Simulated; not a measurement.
# LaRuSi (LaSiRu-type): zero-pressure volume and bulk modulus with PBEsol + D3(BJ)

One table from this session's results is given with a row withheld; the runs are named, their logs left out.

Method: DFT PBEsol + D3(BJ), scalar-relativistic, plane waves, PAW.

1 further run of the same task is left out (set aside as unsound or not needed).

## The starting structure

The structure is tetragonal, space group P4/nmm (No. 129). The conventional cell has a = 4.234 Å, b = 4.234 Å, c = 7.002 Å, α = 90.00°, β = 90.00°, γ = 90.00°. La (site symmetry 4mm) is surrounded by 4 Ru at 3.09 Å and 6 Si at 3.17 to 3.56 Å. Si (site symmetry 4mm) has 4 Ru at 2.43 Å and 6 La at 3.17 to 3.56 Å as nearest neighbours. Ru (site symmetry -4m2) has 4 Si at 2.43 Å as nearest neighbours.

As a file:

```cif
data_structure
_symmetry_space_group_name_H-M 'P 1'
_symmetry_Int_Tables_number 1
_cell_length_a 4.2338
_cell_length_b 4.2338
_cell_length_c 7.0021
_cell_angle_alpha 90.000
_cell_angle_beta 90.000
_cell_angle_gamma 90.000
_cell_volume 125.51
loop_
_atom_site_label
_atom_site_type_symbol
_atom_site_fract_x
_atom_site_fract_y
_atom_site_fract_z
_atom_site_occupancy
La1 La 0.50000 0.00000 0.67882 1
La2 La 0.00000 0.50000 0.32118 1
Si1 Si 0.50000 0.00000 0.17022 1
Si2 Si 0.00000 0.50000 0.82978 1
Ru1 Ru 0.00000 0.00000 0.00000 1
Ru2 Ru 0.50000 0.50000 0.00000 1
```

An earlier run on this cell at PBE gave 2.43 GPa at 20.918 Å³/atom (6×6×4 mesh), no gap.

Set-up of the first run:

Input file input.yaml:

```yaml
crystal:
  lattice:
    - [4.2337506879, 0.0, 0.0]
    - [0.0, 4.2337506879, 0.0]
    - [0.0, 0.0, 7.0021359303]
  atoms:
    - { symbol: La, position: [0.5, 0.0, 0.6788200404] }
    - { symbol: La, position: [0.0, 0.5, 0.3211799596] }
    - { symbol: Si, position: [0.5, 0.0, 0.1702248608] }
    - { symbol: Si, position: [0.0, 0.5, 0.8297751392] }
    - { symbol: Ru, position: [0.0, 0.0, 0.0] }
    - { symbol: Ru, position: [0.5, 0.5, 0.0] }
basis:
  ecutwfc: 420
  ecutrho_ratio: 4
kpoints:
  mp_grid: { grid: [6, 6, 4] }
hamiltonian:
  xc: pbesol
  dispersion: d3bj
scf:
  occupations: { method: gaussian, width: 0.05 }
output:
  forces: true
  stress: true
  eigenvalues: true
relax:
  f_tol: 0.02
  max_steps: 40
  cell: { stress_tol: 0.2, fix: [volume] }
```

The run is started by

```
$ dft run input.yaml --threads 8 --pin off --max-ram 12288MiB --backend cpu --events-out ev --progress --plain --runs-dir out
```

Among the steps run: At the given cell; Stepping to 20.325 Å³/atom; Stepping to 19.708 Å³/atom; Stepping to 19.738 Å³/atom; Volume × 0.98 of the new zero; Volume × 1.02 of the new zero; Volume × 0.96 of the new zero; Volume × 1.04 of the new zero.

One table of the session follows, with a row left open; its other results are not shown here.

It belongs to the step «Energy and pressure against volume». 

| volume (Å³/atom) | energy (meV/atom) | pressure (GPa) |
| --- | --- | --- |
| 18.949 | 10.29 | 4.27 |
| 19.343 | 2.51 | 2.01 |
| 19.738 | 0.00 | -0.02 |
| 20.133 | ? | ? |
| 20.528 | 7.85 | -3.03 |

Estimate the missing values for volume (Å³/atom) = 20.133.

Worked estimate for «energy (meV/atom)». A straight line through the neighbours (19.738, 0.00) and (20.528, 7.85) gives 0.00 + (7.85 − 0.00) × (20.133 − 19.738) / (20.528 − 19.738) = 3.92; a parabola fitted to 3 rows on both sides gives 1.78.

The run gave: energy (meV/atom): 2.13; pressure (GPa): -1.67. In «energy (meV/atom)» the line misses by +1.79 and the parabola by -0.35.

Cost: 9 of the runs behind this (inputs of 6 atoms) took 6.2 to 10 s of wall time each (median 8.1 s), on 8 threads of Arm Neoverse V1. Among them: PBE fixed-volume relaxation, 8.3 s. The hosts were shared, so the times are rough. The program was a development build.
